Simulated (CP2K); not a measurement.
# SnSb (Stistaite) in CP2K: convergence with rel cutoff ry

Input of the first run (rel cutoff ry 20); the others differ in this setting and in those tied to it:

Contents of snsb_converge.inp:

```
&GLOBAL
  PROJECT snsb_converge
  RUN_TYPE ENERGY_FORCE
  PRINT_LEVEL LOW
&END GLOBAL
&FORCE_EVAL
  METHOD QS
  STRESS_TENSOR ANALYTICAL
  &DFT
    BASIS_SET_FILE_NAME BASIS_MOLOPT_UZH
    POTENTIAL_FILE_NAME GTH_POTENTIALS
    &MGRID
      CUTOFF 450
      REL_CUTOFF 20
      NGRIDS 5
    &END MGRID
    &QS
      METHOD GPW
      EPS_DEFAULT 1.0E-9
    &END QS
    &KPOINTS
      SCHEME MONKHORST-PACK 6 6 6
      GAMMA_CENTERED T
      SYMMETRY T
      SYMMETRY_BACKEND SPGLIB
    &END KPOINTS
    &SCF
      SCF_GUESS ATOMIC
      EPS_SCF 1.0E-6
      MAX_SCF 100
      ADDED_MOS 10
      CHOLESKY OFF
      EPS_EIGVAL 1.0E-7
      &DIAGONALIZATION ON
        ALGORITHM STANDARD
      &END DIAGONALIZATION
      &MIXING ON
        METHOD BROYDEN_MIXING
        ALPHA 0.4
        BETA 1.5
        NBUFFER 8
      &END MIXING
      &SMEAR ON
        METHOD FERMI_DIRAC
        ELECTRONIC_TEMPERATURE 300.56
      &END SMEAR
    &END SCF
    &XC
      &XC_FUNCTIONAL
        &LDA_X
        &END LDA_X
        &LDA_C_PW
        &END LDA_C_PW
      &END XC_FUNCTIONAL
    &END XC
    &PRINT
      &KPOINTS ON
      &END KPOINTS
      &MULLIKEN ON
      &END MULLIKEN
      &MO ON
        ENERGIES T
        OCCUPATION_NUMBERS T
        &EACH
          QS_SCF 0
        &END EACH
        ADD_LAST NUMERIC
      &END MO
    &END PRINT
  &END DFT
  &SUBSYS
    &CELL
      ABC 4.3536877278 4.3536877278 4.3536877278
      ALPHA_BETA_GAMMA 59.2891995940 59.2891995941 59.2891995945
      PERIODIC XYZ
    &END CELL
    &COORD
      SCALED
      Sb  0.5000000000 0.5000000000 0.5000000000
      Sn  0.0000000000 0.0000000000 0.0000000000
    &END COORD
    &KIND Sb
      BASIS_SET TZVP-MOLOPT-PBE-GTH-q5
      POTENTIAL GTH-PADE-q5
    &END KIND
    &KIND Sn
      BASIS_SET TZVP-MOLOPT-PBE-GTH-q4
      POTENTIAL GTH-PADE-q4
    &END KIND
    &PRINT
      &ATOMIC_COORDINATES ON
      &END ATOMIC_COORDINATES
      &CELL ON
      &END CELL
      &SYMMETRY ON
      &END SYMMETRY
    &END PRINT
  &END SUBSYS
  &PRINT
    &FORCES ON
    &END FORCES
    &STRESS_TENSOR ON
    &END STRESS_TENSOR
  &END PRINT
&END FORCE_EVAL
```

Potentials or basis: GTH_POTENTIALS Sb GTH-PADE-q5, Sn GTH-PADE-q4; TZVP-MOLOPT-PBE-GTH basis.

Run with:

```console
$ OMP_NUM_THREADS=1 cp2k.psmp -i snsb_converge.inp -o snsb_converge.out
```

Hardware: 1 thread of Intel(R) Xeon(R) Platinum 8488C (Sapphire Rapids), on a shared host.

```tsv
rel cutoff ry	energy less the tightest run, at zero smearing (meV/atom)	SCF cycles	CPU time (s)	peak memory (GiB)
20	-0.54	13	12	0.33
30	0.00	11	11	0.34
40	0.00	11	19	0.34
50	0.00	11	23	0.34
60	0.00	11	17	0.34
80	0.00	11	24	0.34
100	0.00	11	37	0.34
```

Against the tightest run, the energy stays within 1 meV/atom from 20 on. The tightest run that finished is the yardstick and may itself not be fully converged.

 The run has no spin-orbit coupling, so splittings on Sb are missing.
